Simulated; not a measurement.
Crystal: TiSi.

```
Ti Si
1.0
     3.79895    0.00000    0.00000
     0.00000    1.80670    2.13948
     0.00000   -1.80670    2.13948
Ti Si
1 1
Direct
  0.00000 0.04484 0.04484
  0.50000 0.55666 0.55666
```

The cell comes from a database or a generator and needn't be the stable form of this composition.

Below is the output of the program for this cell. Logs are shortened: lines on timing, memory, paths and dates and some standing lists are left out, and cuts for length are marked.

```text
Warning: RAYON_NUM_THREADS=1 ignored (pool sized by the plan → 1); use --threads N
LAPW: plane waves up to 7.895 Å⁻¹, error target 1.0e-3 eV per atom; small_component_spin mean_spin; Si in spheres of 1.222 Å, 12 of its electrons in bands, Dirac shells []; Ti in spheres of 1.400 Å, 12 of its electrons in bands, Dirac shells [] (how accurate: hamiltonian.pseudopotentials.lapw.basis_error, Limitations)
Engine: dft, x86_64-unknown-linux-gnu
Pseudopotentials: kind: all_electron
Pseudopotential: Ti, LAPW, valence charge 12, lapw/all_electron/scalar/gaussian/Ti, Koelling and Harmon's equation, gaussian nucleus
Pseudopotential: Si, LAPW, valence charge 12, lapw/all_electron/scalar/gaussian/Si, Koelling and Harmon's equation, gaussian nucleus
Functional definition: PBEsol
  exchange = pbesol_x
  correlation = pbesol_c
Crystal: 2 atoms, lattice volume = 29.369 Å³
Basis set: ecut = 237.45366889470816 eV, 253 PW (Γ), exchange–correlation at level 2
Bands: 16, of which v1, the nominal top of the filled ones, is band 12 counted from 1 (11 counted from 0)
Symmetry: 4 space group operations
Space group: Amm2 (ITA 38), of the structure as read, at distance tolerance 3.1e-5 Å
k-points: 124 of 700 (time reversal used)
Non-local potential: Ti, projectors of the file, none
Non-local potential: Si, projectors of the file, none
Initial density: superposition of atomic densities (chi_scale 0.1, normalization cell, long waves kept (reshape's long-wave potential 0.00 eV rms))
Initial wavefunctions: plane waves of lowest kinetic energy (no species holds an atomic orbital)
Functional: x = pbesol(κ = 0.804, μ = 0.12345679012345678), c = pbesol(β = 0.046)
iter 1 solved again at ethr=7.47e-4 eV; its pass at ethr=1.00e-1 eV (dr2=1.79e-1 eV) is discarded
SCF iter   1: F=—  HF=-31086.954681 eV  |F-HF|=—  |Δ(HF+E_count)|=         —  Δρ=2.37e-2  dr2=1.79e-1  ethr=7.47e-4  ⟨swp⟩=2.7  Hψ=14022  notcnv=0
preconditioner: auto → none  [metal: Δε(μ)=0.033 eV  Ē_g=6.348 eV  σ=0.050 eV  W_gap=0.16  n_scr=6 (ndim 8)  ℏωp=19.4 eV  f_vac=0.000  D(μ)=1.06/eV (n_scr^D=6)  sad-step TF]
SCF iter   2: F=—  HF=-31086.840910 eV  |F-HF|=—  |Δ(HF+E_count)|=   1.14e-1  Δρ=1.76e-2  dr2=2.22e-1  ethr=7.47e-4  ⟨swp⟩=2.5  Hψ=6318  notcnv=0
SCF iter   3: F=—  HF=-31086.822412 eV  |F-HF|=—  |Δ(HF+E_count)|=   1.85e-2  Δρ=1.44e-2  dr2=1.27e-1  ethr=7.47e-4  ⟨swp⟩=3.0  Hψ=6911  notcnv=0
iter 4 solved again at ethr=1.21e-5 eV; its pass at ethr=5.28e-4 eV (dr2=2.89e-3 eV) is discarded
SCF iter   4: F=—  HF=-31086.769090 eV  |F-HF|=—  |Δ(HF+E_count)|=   5.33e-2  Δρ=3.30e-3  dr2=2.88e-3  ethr=1.21e-5  ⟨swp⟩=2.0  Hψ=10216  notcnv=0
SCF iter   5: F=—  HF=-31086.768819 eV  |F-HF|=—  |Δ(HF+E_count)|=         —  Δρ=3.07e-4  dr2=6.35e-5  ethr=1.20e-5  ⟨swp⟩=2.0  Hψ=5748  notcnv=0
the basis was enlarged: its passes take 405.4 KiB over the memory plan, 1 of 1 planned eigensolver slots
SCF iter   6: F=—  HF=-31086.768784 eV  |F-HF|=—  |Δ(HF+E_count)|=   3.50e-5  Δρ=4.33e-5  dr2=5.33e-7  ethr=2.65e-7  ⟨swp⟩=2.3  Hψ=5794  notcnv=0
SCF iter   7: F=—  HF=-31086.768784 eV  |F-HF|=—  |Δ(HF+E_count)|=  9.64e-10  Δρ=1.19e-5  dr2=9.59e-8  ethr=2.22e-9  ⟨swp⟩=2.9  Hψ=6017  notcnv=0
SCF iter   8: F=-31086.768784 eV  HF=-31086.768784 eV  |F-HF|=4.70e-9  |Δ(HF+E_count)|=   4.17e-8  Δρ=2.43e-6  dr2=3.33e-9  ethr=4.00e-10  ⟨swp⟩=2.0  Hψ=5745  notcnv=0
SCF 1 converged in 8 iterations: F = -31086.768784 eV  dr2 = 3.33e-9
NSCF: frozen V_eff on 85 k-points
SCF converged after 8 iterations
Free energy (F): -31086.768784 eV
Harris-Foulkes:  -31086.768784 eV  (|F-HF|=4.70e-9)
Internal energy: -31086.760089 eV  (E = F + TS)
E sigma→0 (E₀):  -31086.764436 eV
Entropy (-TS):   -0.008695 eV (-4.347 meV/atom)
Fermi energy:    14.227980 eV
--- Per-component energies (eV) ---
  E_band       = -805.760351
  E_kinetic    = 31325.225087
  E_xc         = -1677.120710
  E_electrostatic = -60734.864465  (all electrons and nuclei)
  E_smearing   = -0.008695  (= −TS)
  E_closure    = 0.000000  (closes the sum)
  E_atoms      = -31072.565870  (free atoms, spherical and without spin; not in F)
  Σ components = -31086.768784   (vs F -31086.768784, Δ=0.00e0)
  Basis errors (estimates in eV, not in F): energy 1.3e-4 per atom: plane waves 9.0e-5 (4.6e-5 summed), levels above the bands 7.3e-35, relativity 5.1e-9, radial functions 4.4e-5, core shells 6.6e-8; eigenvalues (radial functions only) 1.5e-6; not estimated: angular momenta, meshes, grids; target (lapw.basis_error) 1.0e-3; muffin-tin radii Si 1.222 Å, Ti 1.400 Å
--- Forces (eV/Å), atoms counted from 1 ---
  atom   1  Ti    -0.00000000     0.00000000     0.04177370
  atom   2  Si     0.00000000    -0.00000000    -0.04177331
  max |Σ_I F_I| component: 3.89e-7 eV/Å
--- Stress (GPa, compression-positive) ---
       -3.811876      -0.000000      -0.000000
       -0.000000      -4.219897       0.000000
       -0.000000       0.000000      -5.401968
  P = ⅓ Tr σ = -4.4779 GPa (-44.779 kbar)
--- Band table (eV; the first three rows and the last of 124) ---
  k-point 0: bands = ["-119.4420", "-75.7622", "-75.7243", "-75.6785", "-42.1684", "-18.6868", "-18.2856", "-18.1709", "2.6221", "11.8922", "12.6820", "13.2047", "15.9068", "16.6220", "17.0846", "19.4123"]
  k-point 1: bands = ["-119.4420", "-75.7623", "-75.7245", "-75.6785", "-42.1619", "-18.6801", "-18.3152", "-18.1916", "2.8225", "12.0457", "12.5357", "13.1858", "16.0984", "16.6615", "16.8648", "18.3419"]
  k-point 2: bands = ["-119.4420", "-75.7628", "-75.7248", "-75.6784", "-42.1448", "-18.6626", "-18.4315", "-18.2054", "3.4132", "12.1959", "12.2956", "12.8889", "16.3977", "16.4800", "16.8786", "16.9868"]
  k-point 123: bands = ["-119.4416", "-75.7656", "-75.7267", "-75.6781", "-42.0358", "-18.7199", "-18.6416", "-18.5833", "9.4488", "10.1227", "11.0718", "11.5030", "15.9063", "16.3985", "17.6077", "18.4180"]
```

**Question.** What input gives this log?

**Answer.** Band structure with PBEsol, no spin polarisation. The files as run (others can give the same):

input.yaml
```yaml
crystal:
  lattice:
    - [3.798949, 0.0, 0.0]
    - [0.0, 1.806697, 2.139481]
    - [0.0, -1.806697, 2.139481]
  atoms:
    - { symbol: Ti, position: [0.0, 0.044836, 0.044836] }
    - { symbol: Si, position: [0.5, 0.556664, 0.556664] }
kpoints:
  mp_grid: { grid: [7, 10, 10] }
  band_path:
    path:
      - [0.0, 0.0, 0.0]
      - [0.0, 0.428276372, -0.428276372]
      - [0.0, 0.0, -0.5]
      - [-0.5, 0.0, -0.5]
      - [-0.5, 0.428276372, -0.428276372]
      - [-0.5, 0.0, 0.0]
      - [0.0, 0.0, 0.0]
      - [0.0, -0.5, -0.5]
    npoints: 12
scf:
  occupations: { method: fermi_dirac, width: 0.05 }
hamiltonian:
  xc: pbesol
  pseudopotentials: { kind: all_electron, lapw: { basis_error: 0.001 } }
output:
  forces: true
  stress: true
  eigenvalues: true
```

Potentials or basis: all-electron LAPW, scalar-relativistic.
Command:
```console
$ dft run input.yaml --threads 1 --pin off --max-ram 3072MiB --backend cpu --events-out ev --progress --plain --runs-dir out
```

Timing: the PBEsol band structure behind this (2 atoms in its input) needed 20 s on one thread of Intel Xeon Platinum 8488C (Sapphire Rapids), with a peak memory of 0.39 GiB. The host was shared, so the time is rough. The program was a development build.
